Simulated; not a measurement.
ScF₃ (R32), a sublattice moved along a line

The calculation used an electronic-structure code, DFT LDA, scalar-relativistic, plane waves, PAW. The runs took a 420 eV cutoff, a Γ-centred 6×6×6 mesh and Gaussian smearing (0.05 eV). No spin polarisation. Energies are free energies at this smearing, counted from the undisturbed cell; pressure is positive in compression.

The starting cell (as given, not relaxed at this level; it stands at -22.0 GPa, and it needn't be the usual structure):

```
CELL_PARAMETERS angstrom
2.83342 1.63587 2.33926
-2.83342 1.63587 2.33926
0.00000 -3.27175 2.33926
ATOMIC_POSITIONS crystal
Sc 0.00000 0.00000 0.00000
F 0.50000 0.27500 0.72500
F 0.72500 0.50000 0.27500
F 0.27500 0.72500 0.50000
```

Every Sc atom is moved by x along the Cartesian unit vector (-0.863, 0.209, -0.460); the cell and all other atoms stay fixed. At -22 GPa the given cell is far from its own equilibrium, so these figures belong to a strongly strained crystal.

```tsv
x (Å)	ΔE (meV/cell)	force along x on the moved atoms (eV/Å)	gap on the mesh (eV)
-0.2000	-71.5	-0.69	1.79
-0.1500	-41.0	-0.53	1.81
-0.1000	-18.6	-0.36	1.84
-0.0500	-4.7	-0.19	1.86
0.0000	0.0	0.00	1.88
0.0500	-4.9	0.20	1.86
0.1000	-19.7	0.40	1.83
0.1500	-44.9	0.61	1.81
0.1750	-61.4	0.71	1.80
0.2000	-80.6	0.82	1.78
```

All sampled points lie below the start, which is a maximum along this line.

Cost: 9 of the runs behind this (LDA single point; inputs of 4 atoms) took 4.6 to 27 s of wall time each (median 26 s), on one thread of Arm Neoverse N1 or Arm Neoverse V2. Launch command: `dft run input.yaml --threads 1 --pin off --max-ram 2560MiB --backend cpu --events-out ev --progress --plain --runs-dir out`. The hosts were shared, and the program was a development build.
